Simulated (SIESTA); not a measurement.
The system is PbClF (Matlockite).

```xyz
6
Lattice="4.1060 0.0000 0.0000 0.0000 4.1060 0.0000 0.0000 0.0000 7.2300" Properties=species:S:1:pos:R:3 pbc="T T T"
Pb    2.0530    0.0000    5.7840
Pb    0.0000    2.0530    1.4460
Cl    2.0530    0.0000    2.5305
Cl    0.0000    2.0530    4.6995
F     2.0530    2.0530    0.0000
F     0.0000    0.0000    0.0000
```

Base run:

| Quantity | Value |
| --- | --- |
| Program | SIESTA 5.4.2 |
| Functional | PBE |
| Potentials or basis | PseudoDojo 0.4 standard (PBE files) |
| Basis | DZP (energy shift 0.003 Ry; two zetas on semicore shells) |
| Grid cutoff | 800 Ry |
| Energy shift | 0.003 Ry |
| k mesh | 7 × 7 × 4 |
| Occupations | fermi-dirac, width 0.05 eV |
| Spin | no spin polarisation |

Its results: band gap on the k mesh 3.29 eV, direct; pressure 3.3 GPa; largest force 0.586 eV/Å.

Problem. The run is repeated on the same cell with these changes: functional from PBE to PBEsol; potentials or basis from PseudoDojo 0.4 standard (PBE files) to PseudoDojo 0.4 standard (PBEsol files). What comes out?

Solution. Band gap on the k mesh 3.16 eV, direct; pressure -0.3 GPa; largest force 0.435 eV/Å.

Caveats: spin-orbit coupling is left out, which as a rule narrows the gap of such compounds by several tenths of an eV; the basis of atomic orbitals isn't converged, which shifts pressures, moduli and gaps; an odd mesh through Γ misses points on the zone boundary, where band edges often lie (some runs).

Wall time of the runs with 6 atoms in the input: PBE single point, 96 s on one thread of Intel Xeon 6975P-C (Granite Rapids); PBEsol band structure, 1.7 min on one thread of Arm Neoverse V2. Launch command of the longer: `siesta PbClF.fdf > PbClF.out 2>&1`. The times give a sense of scale, and aren't a controlled comparison. The hosts were shared with other jobs.
